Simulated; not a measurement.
**TiPbO3 single point**

Input file of the program:

```yaml
crystal:
  lattice:
    - [3.89206388, 0.0, 0.0]
    - [0.0, 7.78412776, 0.0]
    - [0.0, 0.0, 4.16785583]
  atoms:
    - { symbol: Pb, position: [0.0, 0.0, 0.0] }
    - { symbol: Pb, position: [0.0, 0.5, 0.0] }
    - { symbol: Ti, position: [0.5, 0.25, 0.54] }
    - { symbol: Ti, position: [0.5, 0.75, 0.54] }
    - { symbol: O, position: [0.5, 0.25, 0.118] }
    - { symbol: O, position: [0.5, 0.75, 0.118] }
    - { symbol: O, position: [0.5, 0.0, 0.621] }
    - { symbol: O, position: [0.5, 0.5, 0.621] }
    - { symbol: O, position: [0.0, 0.25, 0.621] }
    - { symbol: O, position: [0.0, 0.75, 0.621] }
kpoints:
  mp_grid: { grid: [5, 3, 4], shift: [0, 0, 0] }
  band_path:
    path:
      - [0.0, 0.0, 0.0]
      - [-0.5, 0.0, 0.0]
      - [-0.5, -1.0, 0.0]
      - [0.0, 0.0, 0.0]
      - [0.0, 0.0, -0.5]
      - [-0.5, 0.0, -0.5]
      - [-0.5, -1.0, -0.5]
      - [0.0, 0.0, -0.5]
      - [-0.5, 0.0, 0.0]
      - [-0.5, 0.0, -0.5]
      - [-0.5, -1.0, 0.0]
    npoints: 6
magnetization:
  spin_polarized: true
scf:
  occupations: { method: methfessel_paxton, width: 0.0329 }
  lower_state_search: "off"
  max_iter: 200
hamiltonian:
  pseudopotentials: { kind: paw }
  xc: r2scan
basis:
  ecutwfc: 500
  fft_grid_basis: typed
output:
  forces: true
  stress: true
  eigenvalues: true
  bader: true
  populations: true
  elf: true
  write_potential: true
  volumetric_format: npy
  dos:
    e_range: [-12, 8]
    de: 0.05
    projected: { site_lists: { O: [O], Pb: [Pb], Ti: [Ti] } }
checkpoint:
  read: saved_state
```

The saved state is an earlier solution for the same cell, perhaps on another mesh. The state carries no moments; the state need not be the lowest.

Output (shortened):

```
SCF iter   1: F=—  Δρ=1.61e-3  dr2=1.46e-3  dr2_τ=1.95e-3  dr2_m=0.00e0  M=0.000 μB ∫|m|=0.000 μB
SCF iter   2: F=—  S|Δr|=    0.00e0  Δρ=1.15e-3  dr2=5.96e-4  dr2_τ=3.26e-4  dr2_m=0.00e0  M=0.000 μB ∫|m|=0.000 μB
SCF iter   3: F=—  S|Δr|=    0.00e0  Δρ=2.80e-4  dr2=9.92e-5  dr2_τ=2.22e-5  dr2_m=0.00e0  M=0.000 μB ∫|m|=0.000 μB
SCF iter   4: F=—  S|Δr|=    0.00e0  Δρ=8.90e-5  dr2=1.36e-5  dr2_τ=2.59e-6  dr2_m=0.00e0  M=0.000 μB ∫|m|=0.000 μB
SCF iter   5: F=—  S|Δr|=    0.00e0  Δρ=2.37e-5  dr2=2.00e-6  dr2_τ=6.34e-8  dr2_m=0.00e0  M=0.000 μB ∫|m|=0.000 μB
SCF iter   6: F=—  S|Δr|=    0.00e0  Δρ=1.15e-5  dr2=7.39e-7  dr2_τ=1.55e-8  dr2_m=0.00e0  M=0.000 μB ∫|m|=0.000 μB
SCF iter   7: F=-32271.7773 eV  S|Δr|=    0.00e0  Δρ=2.25e-6  dr2=2.62e-8  dr2_τ=3.09e-10  dr2_m=0.00e0  M=0.000 μB ∫|m|=0.000 μB
Magnetization: 0.0000 μB (44.0000 up, 44.0000 down)
Absolute magnetization: 0.0000 μB (∫|ρ↑−ρ↓|)
Spin contamination: 0.0000 ħ² per cell (⟨S²⟩ above its minimum at these occupations)
Per-site moments (μB) at R_I (Å): [(0.0, 1.0339), (0.0, 1.0339), (0.0, 0.7255), (0.0, 0.7255), (0.0, 0.7255), (0.0, 0.7255), (0.0, 0.8147), (0.0, 0.8147), (0.0, 0.8147), (0.0, 0.8147)]
Free energy (F): -32271.7773 eV
Harris-Foulkes:  -32271.7773 eV  (|F-HF|=5.56e-9)
Internal energy: -32271.7773 eV  (E = F + TS)
E sigma→0 (E₀):  -32271.7773 eV
Fermi energy:    11.1986 eV
--- Forces (eV/Å), atoms counted from 1 ---
  atom   1  Pb     0.0000     0.0000    -0.0047
  atom   2  Pb     0.0000     0.0000    -0.0047
  atom   3  Ti     0.0000     0.0000     0.0625
  atom   4  Ti     0.0000     0.0000     0.0625
  atom   5  O      0.0000     0.0000    -0.1334
  atom   6  O      0.0000     0.0000    -0.1334
  atom   7  O      0.0000     0.0000     0.0380
  atom   8  O      0.0000     0.0000     0.0380
  atom   9  O      0.0000     0.0000     0.0372
  atom  10  O      0.0000     0.0000     0.0372
--- Stress (GPa, compression-positive) ---
        0.9863       0.0000       0.0000
        0.0000       0.9898       0.0000
        0.0000       0.0000       2.4061
  P = ⅓ Tr σ = 1.4607 GPa (14.607 kbar)
--- Löwdin populations: 10 sites ---
  site symbol       q [e]    m [muB]
     0     Pb     12.9915     0.0000
     1     Pb     12.9915     0.0000
     2     Ti     10.6233     0.0000
     3     Ti     10.6233     0.0000
     4      O      6.6870     0.0000
     5      O      6.6870     0.0000
     6      O      6.7659     0.0000
     7      O      6.7659     0.0000
     8      O      6.7660     0.0000
     9      O      6.7660     0.0000
  spilling = 0.0038 (of n_electrons = 88.0000)
--- Bader charges: 10 sites ---
  site symbol  charge [e]  shift [e]    m [muB]
     0     Pb      1.4350     0.0002     0.0000
     1     Pb      1.4350     0.0002     0.0000
     2     Ti      2.3030     0.0053     0.0000
     3     Ti      2.3030     0.0053     0.0000
     4      O     -1.1948     0.0035     0.0000
     5      O     -1.1948     0.0035     0.0000
     6      O     -1.2716     0.0009     0.0000
     7      O     -1.2716     0.0009     0.0000
     8      O     -1.2716     0.0009     0.0000
     9      O     -1.2716     0.0009     0.0000
```

Absolute energies hang on the potentials; compare differences alone.

Origin: a database entry at a rescaled volume. Caveats: the input typed no starting moments.

Cost: the run behind this (10 atoms in its input) took 86 s on 2 threads (processor not recorded). The program was a development build.
